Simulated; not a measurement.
The system is YSb.

```
Sb Y
1.0
     0.00000    3.09500    3.09500
     3.09500    0.00000    3.09500
     3.09500    3.09500    0.00000
Sb Y
1 1
Direct
  0.00000 0.00000 0.00000
  0.50000 0.50000 0.50000
```

A run of the program on this cell left the log below. Logs are shortened: lines on timing, memory, paths and dates and some standing lists are left out, and cuts for length are marked.

```text
Warning: RAYON_NUM_THREADS=1 ignored (pool sized by the plan → 1); use --threads N
crystal.space_group: 225 is read as Fm-3m: the typed cell holds Sb4Y4 (Sb 4a, Y 4b). Least distances (Å): Sb–Sb 4.377, Sb–Y 3.095, Y–Y 4.377
crystal.space_group generates its sites in this order, which a site index counts, at these fractional coordinates of the primitive cell where crystal.reduce_to_primitive is true, and else of the cell that is read (crystal.supercell repeats the list replica by replica, and crystal.defects acts on that): 0: Sb [0.000000, 0.000000, 0.000000]; 1: Y [0.500000, 0.500000, 0.500000];
scf.n_extra_bands = 6 over 17 filled bands (N_el = 34.0): the run solves 23 bands
Engine: dft, aarch64-unknown-linux-gnu
Pseudopotentials: kind: nc
Pseudopotential: Sb, nc, valence charge 23, recommended cutoff 1360.569312 eV (normal), Sb.nc.paw (PseudoDojo's, or run here from an input of PseudoDojo's; its table is named by hamiltonian.pseudopotentials.accuracy)
Pseudopotential: Y, nc, valence charge 11, recommended cutoff 979.609905 eV (normal), Y.nc.paw (PseudoDojo's, or run here from an input of PseudoDojo's; its table is named by hamiltonian.pseudopotentials.accuracy)
Functional definition: PBE
  parameter kappa = 0.804
  parameter beta = 0.06672455060314922
  exchange = pbe_x(kappa = kappa, mu = beta*pi^2/3)
  correlation = pbe_c(beta = beta)
Crystal: 2 atoms, lattice volume = 59.294 Å³
Basis set: ecut = 1360.569312 eV, 6735 PW (Γ), exchange–correlation on 108×108×108 points (8 copies of the dense FFT grid, shifted against one another)
Bands: 23, of which v1, the nominal top of the filled ones, is band 17 counted from 1 (16 counted from 0)
Symmetry: 48 space group operations
Space group: Fm-3m (ITA 225), of the structure as read, at distance tolerance 3.9e-5 Å
k-points: 29 of 512
Non-local potential: Sb, projectors of the file, l = 0: 2, l = 1: 2, l = 2: 2
Non-local potential: Y, projectors of the file, l = 0: 2, l = 1: 2, l = 2: 2
Initial density: superposition of atomic densities (chi_scale 0.1, normalization cell, long waves kept (reshape's long-wave potential 0.00 eV rms))
Initial wavefunctions: pseudopotential atomic-orbital guess
Functional: x = pbe(κ = 0.804, μ = 0.2195149727645171), c = pbe(β = 0.06672455060314922)
SCF iter   1: F=—  HF=-7996.301815 eV  |F-HF|=—  |Δ(HF+E_count)|=         —  Δρ=4.12e-2  dr2=1.21e0  ethr=3.10e-3  ⟨swp⟩=5.9  Hψ=3069  notcnv=0
preconditioner: auto → none  [insulator: Δε(μ)=0.115 eV  Ē_g=6.831 eV  σ=0.100 eV  W_gap=0.74  n_scr=14 (ndim 8)  ℏωp=13.6 eV  f_vac=0.000  D(μ)=0.67/eV (n_scr^D=0)  ε∞_Penn≈5.0]
SCF iter   2: F=—  HF=-7995.957655 eV  |F-HF|=—  |Δ(HF+E_count)|=   3.44e-1  S|Δr|=    0.00e0  Δρ=1.89e-2  dr2=2.12e-1  ethr=3.10e-3  ⟨swp⟩=3.1  Hψ=1515  notcnv=0  defer=38
SCF iter   3: F=—  HF=-7995.912692 eV  |F-HF|=—  |Δ(HF+E_count)|=   4.50e-2  S|Δr|=    0.00e0  Δρ=8.30e-3  dr2=2.34e-2  ethr=6.22e-4  ⟨swp⟩=3.5  Hψ=1217  notcnv=0  defer=38
SCF iter   4: F=—  HF=-7995.915651 eV  |F-HF|=—  |Δ(HF+E_count)|=   2.96e-3  S|Δr|=    0.00e0  Δρ=8.15e-4  dr2=2.22e-4  ethr=6.89e-5  ⟨swp⟩=2.1  Hψ=936  notcnv=0  defer=38
SCF iter   5: F=—  HF=-7995.915670 eV  |F-HF|=—  |Δ(HF+E_count)|=   1.98e-5  S|Δr|=    0.00e0  Δρ=1.91e-4  dr2=1.03e-5  ethr=6.52e-7  ⟨swp⟩=2.1  Hψ=1083  notcnv=0  defer=38
SCF iter   6: F=—  HF=-7995.915544 eV  |F-HF|=—  |Δ(HF+E_count)|=   1.27e-4  S|Δr|=    0.00e0  Δρ=3.95e-5  dr2=1.11e-6  ethr=3.04e-8  ⟨swp⟩=2.3  Hψ=1048  notcnv=0  defer=38
SCF iter   7: F=-7995.915543 eV  HF=-7995.915543 eV  |F-HF|=1.01e-8  |Δ(HF+E_count)|=   3.50e-7  S|Δr|=    0.00e0  Δρ=8.33e-6  dr2=2.62e-8  ethr=2.94e-10  ⟨swp⟩=12.6  Hψ=4168  notcnv=0
SCF 1 converged in 7 iterations: F = -7995.915543 eV  dr2 = 2.62e-8
NSCF: frozen V_eff on 72 k-points
SCF converged after 7 iterations
Stability not checked: this state was not tested for a lower state beside it, because cold or Methfessel-Paxton smearing, or corrected tetrahedra, fill the levels in a way that the test cannot read (fill_not_monotonic; see scf.lower_state_search)
Free energy (F): -7995.915543 eV
Harris-Foulkes:  -7995.915543 eV  (|F-HF|=1.01e-8)
Internal energy: -7995.915839 eV  (E = F + TS)
E sigma→0 (E₀):  -7995.915642 eV
Entropy (-TS):   0.000295 eV (0.148 meV/atom)
Fermi energy:    11.146249 eV
Step filling:    the computed levels leave a gap of 0.0000 eV = 0.0 smearing widths at the electron count; against every level under it full and every level over it empty, smearing changes F+E_penalty+E_count by -0.372 meV and its σ→0 estimate by -0.470 meV
--- Per-component energies (eV) ---
  E_band       = -1016.321121
  E_kinetic    = 2645.199621
  E_local      = -7879.399357  (includes V_loc(G=0)·N_el)
  E_nonlocal   = -141.271703
  E_hartree    = 2648.545172
  E_xc         = -1161.292748
  E_vxc        = -937.938460  (∫ρ·V_xc dr)
  E_ewald      = -4107.696825
  E_smearing   = 0.000295  (= −TS)
  E_closure    = -0.000000  (closes the sum)
  Σ components = -7995.915543   (vs F -7995.915543, Δ=0.00e0)
--- Forces (eV/Å), atoms counted from 1 ---
  atom   1  Sb    -0.00000000     0.00000000    -0.00000000
  atom   2  Y      0.00000000     0.00000000     0.00000000
  max |Σ_I F_I| component: 7.63e-30 eV/Å
--- Stress (GPa, compression-positive) ---
        0.480172       0.000000      -0.000000
       -0.000000       0.480172      -0.000000
        0.000000       0.000000       0.480172
  P = ⅓ Tr σ = 0.4802 GPa (4.802 kbar)
--- Band table (eV; the first three rows and the last of 29) ---
  k-point 0: bands = ["-132.0654", "-85.0260", "-85.0260", "-85.0260", "-31.7304", "-16.8209", "-16.8209", "-16.7885", "-16.7885", "-16.7885", "-11.6895", "-11.6895", "-11.6895", "1.3285", "11.9037", "11.9037", "11.9037", "12.2755", "12.2755", "12.2755", "12.8620", "12.8620", "15.1077"]
  k-point 1: bands = ["-132.0654", "-85.0260", "-85.0260", "-85.0260", "-31.7297", "-16.8219", "-16.8219", "-16.7884", "-16.7881", "-16.7881", "-11.7041", "-11.6882", "-11.6882", "1.4894", "10.5307", "11.0231", "11.0231", "12.5268", "12.5268", "12.7496", "13.9173", "13.9173", "16.0763"]
  k-point 2: bands = ["-132.0654", "-85.0260", "-85.0260", "-85.0260", "-31.7280", "-16.8244", "-16.8244", "-16.7882", "-16.7870", "-16.7870", "-11.7392", "-11.6853", "-11.6853", "1.9283", "8.8600", "10.1386", "10.1386", "13.0090", "13.0194", "13.0194", "15.4999", "15.4999", "16.9923"]
  k-point 28: bands = ["-132.0654", "-85.0260", "-85.0260", "-85.0260", "-31.7243", "-16.8243", "-16.8186", "-16.7868", "-16.7868", "-16.7829", "-11.7456", "-11.7456", "-11.7142", "2.6889", "8.7675", "8.7675", "8.9444", "13.5131", "13.5131", "13.9385", "14.7315", "15.1443", "18.8425"]
```

Question: Write the input and the command behind it.

Answer: Density of states with PBE, no spin polarisation. The files as run (others can give the same):

input.yaml
```yaml
crystal:
  lattice: { a: 6.19, b: 6.19, c: 6.19, alpha: 90.0, beta: 90.0, gamma: 90.0 }
  space_group: 225
  reduce_to_primitive: true
  atoms:
    - { symbol: Sb, wyckoff: "4a", position: [0.0, 0.0, 0.0] }
    - { symbol: "Y", wyckoff: "4b", position: [0.5, 0.0, 0.0] }
hamiltonian:
  xc: pbe
  pseudopotentials: { kind: nc, accuracy: stringent }
kpoints:
  mp_grid: { grid: [8, 8, 8] }
scf:
  occupations: { method: cold, width: 0.1 }
  n_extra_bands: 6
output:
  forces: true
  stress: true
  eigenvalues: true
  dos: { projected: false, de: 0.05, nscf_kmesh: { grid: [12, 12, 12] } }
```

Potentials or basis: PseudoDojo stringent (PBE files).
The run is started by
```console
$ dft run input.yaml --threads 1 --pin off --max-ram 2560MiB --backend cpu --events-out ev --progress --plain --runs-dir out
```

Run time: the run behind this (2 atoms in its input) needed 32 s on one thread of Arm Neoverse N1, with a peak memory of 0.54 GiB. The host was shared, and the program was a development build.
